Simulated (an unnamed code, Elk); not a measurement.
Do Elk and the unnamed code agree on NiH (Fm-3m)?

```
Ni H
1.0
     0.00000    1.83867    1.83867
     1.83867    0.00000    1.83867
     1.83867    1.83867    0.00000
Ni H
1 1
Cartesian
  0.0000 0.0000 0.0000
  1.8387 1.8387 1.8387
```

Cell and positions are as listed in the database, not relaxed. Both programs use LDA, scalar-relativistic bands, a 12×12×12 mesh for the density and a 20×20×20 mesh for the levels. Elk 11.2.3 with local patches: APW+lo, RKmax 7.5, extra and conduction local orbitals on the fine mesh. The unnamed code: LAPW with a basis error target of 1 meV/atom.

(1) How do the interband spectra along x compare, as means of ε₂ over windows of 3 eV (independent particles; Gaussian lines of σ = 0.15 eV in the unnamed code, Lorentzian lines of half width 0.14 eV in Elk)?

(2) And the Drude plasma energy along x?

Answers

(1) 

```json
{"window (eV)": "3 to 6", "Elk": "4.72", "unnamed code": "4.65", "unnamed code/Elk": "0.98"}
{"window (eV)": "6 to 9", "Elk": "5.67", "unnamed code": "5.83", "unnamed code/Elk": "1.03"}
{"window (eV)": "9 to 12", "Elk": "5.28", "unnamed code": "5.36", "unnamed code/Elk": "1.01"}
{"window (eV)": "12 to 15", "Elk": "3.10", "unnamed code": "3.08", "unnamed code/Elk": "0.99"}
{"window (eV)": "15 to 18", "Elk": "1.56", "unnamed code": "1.54", "unnamed code/Elk": "0.98"}
{"window (eV)": "18 to 21", "Elk": "1.08", "unnamed code": "1.07", "unnamed code/Elk": "0.99"}
{"window (eV)": "21 to 24", "Elk": "0.74", "unnamed code": "0.72", "unnamed code/Elk": "0.98"}
{"window (eV)": "24 to 27", "Elk": "0.58", "unnamed code": "0.57", "unnamed code/Elk": "0.99"}
```

Lorentzian tails move some weight between windows, most of all next to a gap or a strong peak.

(2) Elk's sum at the mesh points (smearing 0.14 eV) gives 5.79 eV, the unnamed code's at the mesh points (smearing 0.054 eV) 5.48 eV, and a sum over the unnamed code's slopes with each state quadratic over its cell 5.81 eV. Sums at mesh points hang on mesh and smearing, so their spread is mostly sampling and not basis.

Known limits: these sums move with the mesh, by several per cent and more for small sheets; no spin polarisation, a magnetic state may lie lower.

Wall times with 2 atoms in the input: LDA band structure in the unnamed code, 30 s, on one thread of Intel Xeon 6975P-C (Granite Rapids). The times give a sense of scale. The hosts were shared, and the unnamed code was a development build.
